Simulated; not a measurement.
**InAs: the effect of functional**

The system is InAs.

```
In As
1.0
     4.39596    0.00000    0.00000
    -2.19798    3.80701    0.00000
     0.00000    0.00000    7.22782
In As
2 2
Direct
  0.33333 0.66667 0.00059
  0.66667 0.33333 0.50059
  0.33333 0.66667 0.37491
  0.66667 0.33333 0.87491
```

Measurements of this composition are mostly on another form, of space group No. 216.

The cell isn't the ideal one: volume scaled by 1.06.

Alike in all runs:

* Program: an electronic-structure code
* Task: single point
* Potentials or basis: all-electron LAPW, scalar-relativistic
* Basis error allowed: 0.002 eV/atom
* k mesh: 7 × 7 × 4
* Occupations: fermi-dirac, width 0.05 eV
* Spin: no spin polarisation

```csv
functional,cutoff,pressure (GPa)
LDA,242 eV (chosen from the basis error),?
PBEsol,241 eV (chosen from the basis error),-3.3
r2SCAN,241 eV (chosen from the basis error),-2.9
```

Q: What does the run with functional LDA give?

A: Pressure -4.7 GPa.

Wall times with 4 atoms in the input: LDA single point, 29 s; PBEsol single point, 30 s; r2SCAN single point, 35 s. They ran on 2 threads of Arm Neoverse V1. The times give a sense of scale, and aren't a controlled comparison. The hosts were shared with other jobs. The program was a development build.
